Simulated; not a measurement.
CuF2, 3 atoms in the cell. It takes space group P4/mmm (No. 123, tetragonal). Conventional cell: a = 3.747 Å, b = 3.747 Å, c = 3.607 Å, α = 90.00°, β = 90.00°, γ = 90.00°. Cu (site symmetry 4/mmm) has 4 F at 1.87 Å as nearest neighbours. F (site symmetry mmm) is surrounded by 2 Cu at 1.87 Å. The cell comes from a database or a generator and needn't be the stable form of this composition.

| Item | Value |
| --- | --- |
| Program | unnamed code |
| Task | relaxation of cell and atoms |
| Functional | PBEsol |
| Potentials or basis | all-electron LAPW, scalar-relativistic |
| Basis error allowed | 0.002 eV/atom |
| k mesh | 7 × 7 × 7 |
| Occupations | fermi-dirac, width 0.05 eV |
| Spin | no spin polarisation |
| Target pressure | 5 GPa |

Potentials or basis: all-electron LAPW, scalar-relativistic.

The run is started by

```sh
$ dft run input.yaml --threads 2 --pin off --max-ram 8192MiB --backend cpu --events-out ev --progress --plain --runs-dir out
```

Hardware: 2 threads of Arm Neoverse V2 (shared host).

Estimate the wall time of this run.

Wall time 73 s on 2 threads of Arm Neoverse V2, on a shared host, peak memory 0.48 GiB. Counts: scf iterations 56, plane waves 1251, k points 40, bands 23, ion steps 10.
